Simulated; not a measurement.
A first try at a scan of one input key of LiMnO2, space group C2/m, using the DFT code, driven from Python.

`run_edit.py`:
```python
"""Keys set on an Input object, for LiMnO2."""

import dft

lattice = dft.Lattice.of(
    (2.720371, -1.404937, 0.0),
    (2.720371, 1.404937, 0.0),
    (-2.367689, 0.0, 4.806256),
)
sites = [
    ("Li", (0.5, 0.5, 0.5)),
    ("Mn", (0.0, 0.0, 0.0)),
    ("O", (0.726372, 0.726372, 0.233765)),
    ("O", (0.273628, 0.273628, 0.766235)),
]
cell = dft.Crystal(lattice=lattice)
for symbol, position in sites:
    cell = cell.atom(symbol, position)
cell = cell.moments(Mn=4)

calculation = cell.calculation()
calculation = calculation.functional("lda")
calculation = calculation.basis(16 * dft.Ha)
calculation = calculation.pseudopotentials("paw")
calculation = calculation.kpoints(4, 4, 4, spacing=0.3)
calculation = calculation.spin("collinear")
calculation = calculation.occupations("Fermi-Dirac", width=100 * dft.meV)
calculation = calculation.band_table()
typed = calculation.input()
rows = []
for value in [2, 6, 12]:
    edited = typed.set(dft.key.scf.n_extra_bands, value)
    r = dft.Session.from_dict(edited).plan().execute().report
    rows.append((value, r["free_energy_ev"], r["n_iterations"], len(r["eigenvalues_ev"][0]) if "eigenvalues_ev" in r else 0))
print("   extra bands            F eV      iterations    bands listed")
for row in rows:
    print(f"{str(row[0]):>14s}  {row[1]:14.5f}  {row[2]:14d}  {row[3]:14d}")
```

Running `python run_edit.py` prints:
```text
Traceback (most recent call last):
  File "run_edit.py", line 25, in <module>
    calculation = calculation.kpoints(4, 4, 4, spacing=0.3)
  ...
dft.errors.InputError: .kpoints(mesh=…, spacing=…): a call gives one of these, and each replaces what the others stated  [kpoints.mp_grid]
```
(Library frames cut from the traceback.)

What is wrong, and how is it mended?

The fault: mesh divisions and a spacing exclude each other. Mended:

```diff
--- before
+++ after
@@ -24,3 +24,3 @@
 calculation = calculation.pseudopotentials("paw")
-calculation = calculation.kpoints(4, 4, 4, spacing=0.3)
+calculation = calculation.kpoints(spacing=0.26)
 calculation = calculation.spin("collinear")
```

After the fix:

Output of `python run_edit.py`:
```text
DeckWarning: the band count 17 (scf.n_extra_bands) hosts the net moment |M| = 4.0000 μB (N_el = 30) but caps the reachable moment at 2·n_bands − N_el = 4.0000 μB, below the 21 bands that the automatic rule leaves for it — a moment growing past the seed, or the majority channel's smearing tail, pins there with fewer [...]
   extra bands            F eV      iterations    bands listed
             2     -5155.57345              13              17
             6     -5155.57346              12              21
            12     -5155.57346              12              27
```
(Warnings from the package without file and line, shortened, repeats left out.)

Reading the output:
- Total energies depend on the potentials; only differences at equal settings carry meaning. A total without «per atom» is that of the whole cell that was run.
- The magnetic order follows from the starting moments and needn't be the lowest.
- For a metal this k-point mesh is coarse: on a finer one energies can move by several to tens of meV an atom and pressures by half a GPa or more, differences at one mesh by less.
- With one magnetic atom the cell can hold only ferromagnetic order.
- Without a Hubbard U or exact exchange, semilocal functionals often make such 3d compounds metallic or too weakly gapped.
- The structure comes from a database of computed cells and needn't be a stable or known phase.
- Timing: 73 s on 1 thread of Arm Neoverse V1, with other jobs on the host, peak memory 0.61 GiB.
